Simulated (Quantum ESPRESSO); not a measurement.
**TiS2 in Quantum ESPRESSO: convergence with SCF threshold**

Input of the first run (SCF threshold 0.001 Ry); the others differ in this setting and in those tied to it:

pw.in

```
&CONTROL
  calculation = 'scf'
  prefix = 'pwscf'
  outdir = './tmp'
  pseudo_dir = './pseudo'
  tprnfor = .true.
  tstress = .true.
  disk_io = 'nowf'
/
&SYSTEM
  ibrav = 0
  nat = 3
  ntyp = 2
  ecutwfc = 45
  ecutrho = 360
  nbnd = 19
  occupations = 'smearing'
  smearing = 'fd'
  degauss = 0.00999582
/
&ELECTRONS
  conv_thr = 0.001
  electron_maxstep = 120
  mixing_beta = 0.5
/
ATOMIC_SPECIES
Ti    47.8670 ti_pbesol_v1.4.uspp.F.UPF
S     32.0600 s_pbesol_v1.4.uspp.F.UPF
CELL_PARAMETERS angstrom
   3.4120000000    0.0000000000    0.0000000000
  -1.7060000000    2.9548786777    0.0000000000
   0.0000000000    0.0000000000    5.6950000000
ATOMIC_POSITIONS crystal
Ti     0.0000000000    0.0000000000    0.0000000000
S      0.6666666667    0.3333333333    0.7500000000
S      0.3333333333    0.6666666667    0.2500000000
K_POINTS automatic
9 9 5 0 0 0
```

Potentials or basis: GBRV 1.5 PBEsol.

Launch:

```console
$ OMP_NUM_THREADS=1 pw.x -in pw.in > pw.out
```

Hardware: 1 thread of Arm Neoverse V2, on a shared host.

The values tried are 0.001 Ry, 0.0001 Ry, 1e-05 Ry, 1e-06 Ry, 1e-07 Ry, 1e-08 Ry, 1e-10 Ry, 1e-12 Ry, loosest first. From which on does the pressure stay within 0.1 GPa of the tightest run that finished?

From 1e-06 Ry on.

| SCF threshold | energy less the tightest run, at zero smearing (meV/atom) | pressure (GPa) | largest force (eV/Å) | SCF cycles | CPU time (s) | peak memory (GiB) |
| --- | --- | --- | --- | --- | --- | --- |
| 0.001 Ry | 0.06 | -3.78 | 0.244 | 5 | 25 | 0.21 |
| 0.0001 Ry | 0.06 | -3.78 | 0.244 | 5 | 25 | 0.21 |
| 1e-05 Ry | 0.02 | -3.94 | 0.262 | 6 | 28 | 0.21 |
| 1e-06 Ry | 0.00 | -3.64 | 0.259 | 7 | 31 | 0.21 |
| 1e-07 Ry | 0.00 | -3.63 | 0.267 | 9 | 39 | 0.21 |
| 1e-08 Ry | 0.00 | -3.63 | 0.265 | 10 | 42 | 0.21 |
| 1e-10 Ry | 0.00 | -3.63 | 0.265 | 13 | 52 | 0.21 |
| 1e-12 Ry | 0.00 | -3.63 | 0.265 | 14 | 56 | 0.21 |

Against the tightest run, the energy stays within 1 meV/atom from 0.001 Ry on; the largest force stays within 0.005 eV/Å from 1e-07 Ry on. The tightest run that finished is the yardstick and may itself not be fully converged.

The version of Quantum ESPRESSO was 7.5.
